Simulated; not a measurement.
# Cs2MgCl4: the cost of one run

Program: an electronic-structure code. Level of theory: DFT, PBE, plane-wave PAW, default files, scalar-relativistic, as far as a step names no other. These are calculated values, not measurements.

1 further run of the same task is left out (it didn't finish).

### Step 1. The starting structure

It takes space group Pnma (No. 62, orthorhombic). The conventional cell has a = 9.834 Å, b = 7.474 Å, c = 13.321 Å, α = 90.00°, β = 90.00°, γ = 90.00°. Cs (site symmetry m) has 8 Cl at 3.54 to 3.89 Å and 1 Mg at 3.98 Å as nearest neighbours. Cs (site symmetry m) has 9 Cl at 3.50 to 3.93 Å as nearest neighbours. Mg (site symmetry m) is surrounded by 4 Cl at 2.32 to 2.34 Å. Cl (site symmetry 1) has 1 Mg at 2.32 Å as nearest neighbours. Cl (site symmetry m) has 1 Mg at 2.32 Å as nearest neighbours. Cl (site symmetry m) is surrounded by 1 Mg at 2.34 Å.

Structure file:

```cif
data_structure
_symmetry_space_group_name_H-M 'Pnma'
_symmetry_Int_Tables_number 62
_cell_length_a 9.8340
_cell_length_b 7.4736
_cell_length_c 13.3211
_cell_angle_alpha 90.000
_cell_angle_beta 90.000
_cell_angle_gamma 90.000
_cell_volume 979.04
loop_
_atom_site_label
_atom_site_type_symbol
_atom_site_symmetry_multiplicity
_atom_site_Wyckoff_symbol
_atom_site_fract_x
_atom_site_fract_y
_atom_site_fract_z
_atom_site_occupancy
Cs1 Cs 4 c 0.86616 0.75000 0.91417 1
Cs2 Cs 4 c 0.51876 0.75000 0.17923 1
Mg1 Mg 4 c 0.72897 0.25000 0.07713 1
Cl1 Cl 8 d 0.32242 0.99819 0.34789 1
Cl2 Cl 4 c 0.99338 0.25000 0.41007 1
Cl3 Cl 4 c 0.31420 0.25000 0.58650 1
```

### Step 2. Single point at the given positions

The input, input.yaml:

```yaml
crystal:
  lattice:
    - [9.83401175, 0.0, 0.0]
    - [0.0, 7.47363582, 0.0]
    - [0.0, 0.0, 13.32105775]
  atoms:
    - { symbol: Cs, position: [0.86615671, 0.75, 0.91416607] }
    - { symbol: Cs, position: [0.13384329, 0.25, 0.08583393] }
    - { symbol: Cs, position: [0.36615671, 0.75, 0.58583393] }
    - { symbol: Cs, position: [0.51875831, 0.75, 0.17923349] }
    - { symbol: Cs, position: [0.01875831, 0.75, 0.32076651] }
    - { symbol: Cs, position: [0.98124169, 0.25, 0.67923349] }
    - { symbol: Cs, position: [0.63384329, 0.25, 0.41416607] }
    - { symbol: Cs, position: [0.48124169, 0.25, 0.82076651] }
    - { symbol: Mg, position: [0.72897289, 0.25, 0.07713101] }
    - { symbol: Mg, position: [0.77102711, 0.75, 0.57713101] }
    - { symbol: Mg, position: [0.27102711, 0.75, 0.92286899] }
    - { symbol: Mg, position: [0.22897289, 0.25, 0.42286899] }
    - { symbol: Cl, position: [0.32242267, 0.99819116, 0.34788544] }
    - { symbol: Cl, position: [0.99338292, 0.25, 0.41006963] }
    - { symbol: Cl, position: [0.82242267, 0.99819116, 0.15211456] }
    - { symbol: Cl, position: [0.50661708, 0.75, 0.91006963] }
    - { symbol: Cl, position: [0.31420021, 0.25, 0.58649729] }
    - { symbol: Cl, position: [0.17757733, 0.00180884, 0.84788544] }
    - { symbol: Cl, position: [0.81420021, 0.25, 0.91350271] }
    - { symbol: Cl, position: [0.00661708, 0.75, 0.58993037] }
    - { symbol: Cl, position: [0.67757733, 0.00180884, 0.65211456] }
    - { symbol: Cl, position: [0.32242267, 0.50180884, 0.34788544] }
    - { symbol: Cl, position: [0.82242267, 0.50180884, 0.15211456] }
    - { symbol: Cl, position: [0.17757733, 0.49819116, 0.84788544] }
    - { symbol: Cl, position: [0.18579979, 0.75, 0.08649729] }
    - { symbol: Cl, position: [0.67757733, 0.49819116, 0.65211456] }
    - { symbol: Cl, position: [0.49338292, 0.25, 0.08993037] }
    - { symbol: Cl, position: [0.68579979, 0.75, 0.41350271] }
kpoints:
  mp_grid: { grid: [3, 4, 2] }
scf:
  occupations: { method: fermi_dirac, width: 0.02 }
hamiltonian:
  xc: pbe
  pseudopotentials: { kind: paw }
output:
  forces: true
  stress: true
  populations: true
  efg:
    quadrupole_moments_barn: { Cs: -0.00343, Mg: 0.1994, Cl: -0.08112 }
    contact_densities: true
```

The run is started by

```
$ dft run input.yaml --threads 1 --pin off --max-ram 3072MiB --backend cpu --events-out ev --progress --plain --runs-dir out
```

Q: Estimate wall time and peak memory on 1 thread of Intel Xeon 6975P-C (Granite Rapids), shared host.

About 81 s, with a peak of 2 GiB.
